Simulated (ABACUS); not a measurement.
Runs of ABACUS 3.10.1 on NaCl. It takes space group Fm-3m (No. 225, cubic). Conventional cell: a = 5.588 Å, b = 5.588 Å, c = 5.588 Å, α = 90.00°, β = 90.00°, γ = 90.00°. Around Cl (site symmetry m-3m) lie 6 Na at 2.79 Å. Na (site symmetry m-3m) is surrounded by 6 Cl at 2.79 Å. The cell is a database's computed one.

```csv
task,level,potentials or basis,cell,k mesh,cutoff (eV),SCF threshold on the density,eigensolver,symmetry key,path,points for each segment of the path,gap on the mesh (eV),pressure (GPa),relaxed volume (Å³/atom)
single point,MS2,"SG15 ONCV 1.2 PBE, plane waves",as given,5 × 5 × 5,1401,1e-08,dav,1,-,-,6.22,104.5,-
single point,PBEsol,"PseudoDojo NC SR 0.5 PBE stringent, DZP LCAO (the cutoffs set its grid)",as given,7 × 7 × 7,1361,1e-07,scalapack_gvx,1,-,-,5.24,0.3,-
single point,SCAN,"SG15 ONCV 1.2 PBE, DZP LCAO (the cutoffs set its grid)",as given,6 × 6 × 6,1361,1e-07,genelpa,1,-,-,5.92,0.3,-
relaxation of cell and atoms,SCAN,"SG15 ONCV 1.2 PBE, DZP LCAO (the cutoffs set its grid)",relaxed,6 × 6 × 6,1361,1e-07,genelpa,1,-,-,-,0.0,(a)
relaxation of cell and atoms,PBEsol,"PseudoDojo NC SR 0.5 PBE stringent, DZP LCAO (the cutoffs set its grid)",relaxed,7 × 7 × 7,1361,1e-07,genelpa,1,-,-,-,0.0,22.06
```

Alike in all rows: no spin polarisation; smearing fermi-dirac 0.05 eV.

Task: Estimate the missing entries.

Result: (a) 22.04.

Caveats: the potentials were made for another functional, which shifts forces and pressure; the atomic orbitals were generated for these runs and aren't a published set (some runs); the basis of atomic orbitals isn't converged, which shifts pressures, moduli and gaps (some runs); the pressure on the cell as given is tens of GPa (some runs).

Runs at the PBE level aren't shown here.

Wall time of the runs with 2 atoms in the input: PBEsol band structure, 4.9 s; MS2 band structure, 13 s; PBEsol cell relaxation, 15 s; SCAN band structure, 18 s; SCAN cell relaxation, 55 s. They ran on 4 MPI ranks of various AMD EPYC and Intel Xeon processors. Launch command of the longest: `OMP_NUM_THREADS=1 mpirun -np 4 abacus > log`. This isn't a like-for-like benchmark. The hosts were shared, so the times are rough.
